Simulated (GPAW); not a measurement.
Runs of GPAW 26.7.0 on Pd. Symmetry: Fm-3m, No. 225, cubic system. The conventional cell has a = 3.893 Å, b = 3.893 Å, c = 3.893 Å, α = 90.00°, β = 90.00°, γ = 90.00°. Pd (site symmetry m-3m) has 12 Pd at 2.75 Å as nearest neighbours. 

```tsv
task	level	potentials or basis	spin	cell	k mesh	eigensolver	optimizer	fmax	max steps	convergence	gap on the mesh (eV)	pressure (GPa)	V0 of scaled cells (Å³/atom)	B0 (GPa)
equation of state	BLYP+D4	PAW data sets generated in the run's folder for this functional, pw	off	as given	9 × 9 × 9	davidson	-	-	-	-	-	-	(b)	166
relaxation of cell and atoms	PBEsol+D3	PAW data sets generated in the run's folder for this functional, pw	off	relaxed	12 × 12 × 12	-	BFGS	0.02 eV/Å	60	density=1e-05 forces=0.0001	none	0.2	-	-
equation of state	BLYP+D3	PAW data sets generated in the run's folder for this functional, pw	off	as given	9 × 9 × 9	davidson	-	-	-	-	-	-	14.85	(a)
equation of state	C09-vdW	GPAW PAW data sets (gpaw-data 1.2.1), pw	off	as given	9 × 9 × 9	-	-	-	-	-	-	-	15.05	187
relaxation of cell and atoms	PBEsol	PAW data sets generated in the run's folder for this functional, pw	off	relaxed to 10 GPa	12 × 12 × 12	-	BFGS	0.02 eV/Å	60	density=1e-05 forces=0.0001	none	10.2	-	-
single point	PBEsol	PAW data sets generated in the run's folder for this functional, pw	off	cell strained at random at fixed volume	12 × 12 × 12	-	-	-	-	-	none	-2.4	-	-
band structure	PBEsol	PAW data sets generated in the run's folder for this functional, pw	SOC, no magnetisation	as given	12 × 12 × 12	-	-	-	-	-	-	-2.5	-	-
relaxation of cell and atoms	PBEsol	PAW data sets generated in the run's folder for this functional, pw	off	relaxed to 5 GPa	12 × 12 × 12	-	BFGS	0.02 eV/Å	60	density=1e-05 forces=0.0001	none	5.1	-	-
```

Alike in all rows: cutoff (eV) 600; smearing fermi-dirac 0.05 eV.

Task: Fill in the values left out.

Result: (a) 178; (b) 15.35.

Caveats: the real-space grid changes only in steps as the cell moves (some runs); pairwise dispersion overbinds metals, which lowers pressure and volume (some runs); the PAW data sets were made with another functional, which shifts forces and pressure a little (some runs); spin-orbit coupling was added after a scalar SCF, so levels and gaps hold it while energy, forces, pressure and moments don't (some runs); this program's spin-orbit splittings come out too wide for heavy elements (some runs).

A k mesh can miss the band edges, and rows without SOC leave out spin-orbit coupling on Pd.

A gap of «none» marks a metal or a gap under the smearing width.

Runs at the PBE level aren't shown here.

Wall-clock times: PBEsol band structure, 18 s; BLYP+D3 equation of state, 31 s; PBEsol cell relaxation (2 runs), 32 to 33 s each; C09-vdW equation of state, 33 s; PBEsol+D3 cell relaxation, 35 s; BLYP+D4 equation of state, 42 s; PBEsol single point, 87 s. They ran on one thread of various Arm Neoverse and Intel Xeon processors. The times give a sense of scale, and aren't a controlled comparison. The hosts were shared with other jobs, which can slow a run.
